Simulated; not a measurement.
# BaAl4 (I4/mmm)

Computed with DFT PBE, scalar-relativistic, plane waves, PAW.

Cutoff 420 eV; k points 12×12×12 on the computed 5-atom cell (Γ-centred); Gaussian smearing, width 0.10 eV; no spin polarisation.

The structure is relaxed at this level of theory with its symmetry kept. Whether it is the stable form of this composition wasn't checked.

```
Ba Al
1.0
    -2.28473    2.28473    5.66490
     2.28473   -2.28473    5.66490
     2.28473    2.28473   -5.66490
Ba Al
1 4
Direct
  0.00000 0.00000 0.00000
  0.25000 0.75000 0.50000
  0.75000 0.25000 0.50000
  0.38101 0.38101 0.00000
  0.61899 0.61899 0.00000
```

| Property | Result |
| --- | --- |
| Space group | I4/mmm (No. 139) |
| Volume per atom | 23.66 Å³ |
| Formation energy from the elements' standard states (uncorrected) | -0.249 eV/atom |
| Kohn–Sham band gap | none (metal) |
| Density of states at the Fermi level | 1.14 states/eV per cell |
| Löwdin character within 0.5 eV of the Fermi level | Al 3p 68 %, Al 3s 17 %, unprojected 13 % |
| Bulk modulus | 51 GPa |
| Its pressure derivative | 4.2 |
| Bader charges (e) | Ba (1 in the cell) 1.07, Al (2 in the cell) -0.15, Al (2 in the cell) -0.39 |

Spin-orbit coupling is left out, which matters for the bands of heavy elements.

Timing: 11 of the runs behind this needed 1.9 s to 2.9 min of wall time each (median 74 s), on one thread of AMD EPYC 7R43 (Zen 3), where recorded. For example: PBE fixed-volume relaxation (7 runs), 68 to 86 s each; PBE cell relaxation, 96 s; PBE single point, 2.9 min. This isn't a like-for-like benchmark. Some hosts were shared, so the times are rough. The program was a development build.
